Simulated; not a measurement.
Input deck for the program, then the block of the output on the nuclei.

The cell is a Materials Project structure (computed, not necessarily an observed phase), atoms as given.

```yaml
crystal:
  lattice:
    - [3.6282747327, 2.0947853936, 5.9098655958]
    - [-3.6282747327, 2.0947853936, 5.9098655958]
    - [0.0, -4.1895707872, 5.9098655958]
  atoms:
    - { symbol: Cu, position: [0.00067402, 0.00067402, 0.00067402] }
    - { symbol: Cu, position: [0.8748246, 0.3721709, 0.3721709] }
    - { symbol: Cu, position: [0.3721709, 0.3721709, 0.8748246] }
    - { symbol: Cu, position: [0.3721709, 0.8748246, 0.3721709] }
    - { symbol: Sn, position: [0.42741124, 0.42741124, 0.42741124] }
    - { symbol: P, position: [0.99536489, 0.99536489, 0.50624712] }
    - { symbol: P, position: [0.99536489, 0.50624712, 0.99536489] }
    - { symbol: P, position: [0.87335211, 0.87335211, 0.87335211] }
    - { symbol: P, position: [0.87403654, 0.87403654, 0.38099167] }
    - { symbol: P, position: [0.98888937, 0.5045893, 0.5045893] }
    - { symbol: P, position: [0.50624712, 0.99536489, 0.99536489] }
    - { symbol: P, position: [0.87403654, 0.38099167, 0.87403654] }
    - { symbol: P, position: [0.38099167, 0.87403654, 0.87403654] }
    - { symbol: P, position: [0.5045893, 0.98888937, 0.5045893] }
    - { symbol: P, position: [0.5045893, 0.5045893, 0.98888937] }
kpoints:
  mp_grid: { grid: [6, 6, 6] }
scf:
  occupations: { method: fermi_dirac, width: 0.05 }
hamiltonian:
  xc: r2scan
  pseudopotentials: { kind: paw }
output:
  forces: true
  stress: true
  populations: true
  efg:
    quadrupole_moments_barn: { Cu: -0.22, Sn: -0.132 }
    contact_densities: true
```

The quadrupole moment typed for Sn is that of the 23.9 keV Mössbauer state of ¹¹⁹Sn; the ground state has I = 1/2 and no quadrupole moment.

```sh
dft run input.yaml --threads 1 --pin off --max-ram 2560MiB --backend cpu --events-out ev --progress --plain --runs-dir out
```

Of the output, the block on the nuclei alone is shown; the set-up, the SCF iterations, energies, forces and stress are cut. One atom of each set with nearly equal values is shown.

```
--- PAW observables at the nuclei: V_zz in 10²¹ V/m², potentials from the cell's mean, atoms counted from 1 ---
  atom   1  Cu V_zz =    -0.713576   η = 0.0000   by run symmetry: allowed   C_q = +3.7959 MHz
            electrostatic potential = -3755.602349 V   contact ρ = 147425.186704 e/Å³
  atom   2  Cu V_zz =    +7.329163   η = 0.2513   by run symmetry: allowed   C_q = -38.9880 MHz
            electrostatic potential = -3755.898306 V   contact ρ = 147424.028926 e/Å³
  atom   5  Sn V_zz =   -11.358632   η = 0.0000   by run symmetry: allowed   C_q = +36.2539 MHz
            electrostatic potential = -8170.952171 V   contact ρ = 1235614.288817 e/Å³
  atom   6  P  V_zz =    -9.031396   η = 0.7515   by run symmetry: allowed
            electrostatic potential = -1494.780098 V   contact ρ = 15995.018529 e/Å³
  atom   8  P  V_zz =    -7.539445   η = 0.0000   by run symmetry: allowed
            electrostatic potential = -1494.216609 V   contact ρ = 15994.950482 e/Å³
  atom   9  P  V_zz =    -7.767430   η = 0.1490   by run symmetry: allowed
            electrostatic potential = -1494.025720 V   contact ρ = 15995.115648 e/Å³
  atom  10  P  V_zz =    -7.157693   η = 0.7634   by run symmetry: allowed
            electrostatic potential = -1494.406982 V   contact ρ = 15996.633309 e/Å³
```

The run took 5 min of wall time (5 min of CPU time) and 1.4 GiB at its peak, on 1 thread of Arm Neoverse V1 (aarch64; 8 cores open to the job, memory cap 2.5 GiB, no GPU), a shared host with a load of 0.6 a core.

Semilocal functionals underestimate gradients at Cu(I) with two or three neighbours, in Cu₂O by a fifth to nearly a half. Without spin–orbit coupling (the program notes it for Sn) the gradients can shift by some per cent, and by up to a factor of two, as the program warns. With these PAW files V_zz is typically within 2 to 3 % of all-electron values, but misses above 10 % occur on Sn. With a gap of 0.6 eV on this mesh, small gradients can still move by 0.1 × 10²¹ V/m² or more as the k-mesh gets denser.
